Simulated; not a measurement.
Level of theory: DFT PBE, scalar-relativistic, plane waves, PAW. Settings: cutoff 420 eV, Γ-centred meshes spaced at most about 0.3 Å⁻¹, and about 0.25 Å⁻¹ or finer for metals (2π included), Gaussian smearing. No spin polarisation in the final relaxations.

Temperature and zero-point effects are left out. Lower structures may exist.

Question: Which of these relaxed structures of AlGaP₂ is the lowest in energy?
A.

```xyz
4
Lattice="3.8961 0.0000 0.0000 0.0000 3.8961 0.0000 0.0000 0.0000 5.5020" Properties=species:S:1:pos:R:3 pbc="T T T"
Al    1.9480    1.9480    2.7510
Ga    0.0000    0.0000    0.0000
P     0.0000    1.9480    1.3819
P     1.9480    0.0000    4.1201
```

B.

```xyz
4
Lattice="3.5927 0.0000 0.0000 0.0000 2.4142 4.4790 0.0000 -2.4142 4.4790" Properties=species:S:1:pos:R:3 pbc="T T T"
Al    1.7964    0.0000    7.2775
Ga    1.7964    0.0000    4.3262
P     0.0000   -1.3573    6.1406
P     0.0000    1.3573    6.1406
```

C.

```xyz
4
Lattice="3.6177 0.0000 0.0000 0.0000 3.6177 0.0000 0.0000 0.0000 5.1176" Properties=species:S:1:pos:R:3 pbc="T T T"
Al    1.8089    1.8089    0.0000
Ga    0.0000    0.0000    2.5588
P     0.0000    0.0000    0.0000
P     1.8089    1.8089    2.5588
```

D.

```xyz
4
Lattice="3.6518 0.0000 0.0000 0.0000 3.6518 0.0000 0.0000 0.0000 5.1194" Properties=species:S:1:pos:R:3 pbc="T T T"
Al    1.8259    1.8259    2.5597
Ga    0.0000    0.0000    2.5597
P     1.8259    1.8259    0.0000
P     0.0000    0.0000    0.0000
```

Answer: A. It has Al and Ga ordered on zinc blende sites, space group P-4m2 (No. 115); the next, C, with Al and Ga ordered on rock salt sites, space group P4/mmm (No. 123), lies 0.36 eV/atom higher. Counting P atoms around Al and Ga (those within 1.25 times the shortest such distance or 1.15 times the sum of covalent radii), the lowest has Al 4, Ga 4 and the next has Al 6, Ga 6.

The P-4m2 cell at 20.9 Å³/atom was relaxed from a Materials Project cell. Cells relaxed within their symmetry can be saddle points. Some structure types and database cells were kept out of the candidates from the start, so a known form may be missing.

Run times: 4 of the runs behind this (PBE cell relaxation; inputs of 4 atoms) took 48 s to 5.3 min of wall time each, on one thread of Intel Xeon Platinum 8488C (Sapphire Rapids). Launch command: `dft run input.yaml --threads 1 --pin off --max-ram 2560MiB --backend cpu --events-out ev --progress --plain --runs-dir out`. The hosts were shared, so the times are rough. The program was a development build.
